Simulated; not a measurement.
# Orbital character of the bands of BaF₂

```
CELL_PARAMETERS angstrom
0.00000 3.11287 3.11287
3.11287 0.00000 3.11287
3.11287 3.11287 0.00000
ATOMIC_POSITIONS crystal
Ba 0.00000 0.00000 0.00000
F 0.25000 0.25000 0.25000
F 0.75000 0.75000 0.75000
```

Atom numbers follow the list: Ba1, F2, F3.

The cell is the one relaxed in the Materials Project (mp-1029), not relaxed further here; entries there can be hypothetical.

No spin–orbit coupling, which matters for the heavy atoms here.

All numbers below come from DFT, r2SCAN, all-electron LAPW, scalar-relativistic.

Numerical set-up: a Γ-centred 8×8×8 k mesh, Fermi–Dirac smearing of 0.02 eV, basis error target 0.5 meV/atom, no spin polarisation.

Weights are projections on a minimal set of Löwdin-orthogonalised atomic shells, summed over atoms of an element; the rest lies outside that basis, and weights on diffuse cation s shells are inflated where empty shells are missing from it. Energies are in eV from the valence-band top.

Points: Γ (0.000, 0.000, 0.000), L (0.500, 0.500, 0.500).

```json
{"state": "Γ, -7.95 eV (×3)", "character": "Ba 5p 98 %"}
{"state": "Γ, -1.42 eV (×3)", "character": "F 2p 96 %"}
{"state": "Γ, -0.09 eV (×3)", "character": "F 2p 97 %"}
{"state": "L, -8.11 eV", "character": "?"}
{"state": "L, -8.10 eV (×2)", "character": "?"}
{"state": "L, -1.03 eV (×2)", "character": "F 2p 97 %"}
{"state": "L, -0.62 eV", "character": "F 2p 95 %, Ba 6s 4 %"}
{"state": "L, -0.36 eV", "character": "?"}
{"state": "L, -0.17 eV (×2)", "character": "?"}
```

(1) What belongs in the row "L, -0.17 eV (×2)", column "character"?

(2) Fill in "character" for the row "L, -0.36 eV".

(3) What belongs in the row "L, -8.10 eV (×2)", column "character"?

(4) Fill in "character" for the row "L, -8.11 eV".

## Answers

(1) F 2p 95 %, Ba 5p 5 %.

(2) F 2p 95 %, Ba 5p 4 %.

(3) Ba 5p 95 %, F 2p 5 %.

(4) Ba 5p 94 %, F 2p 4 %.

Timing: the run behind this (3 atoms in its input) took 28 s on one thread (processor not recorded). The program was a development build.
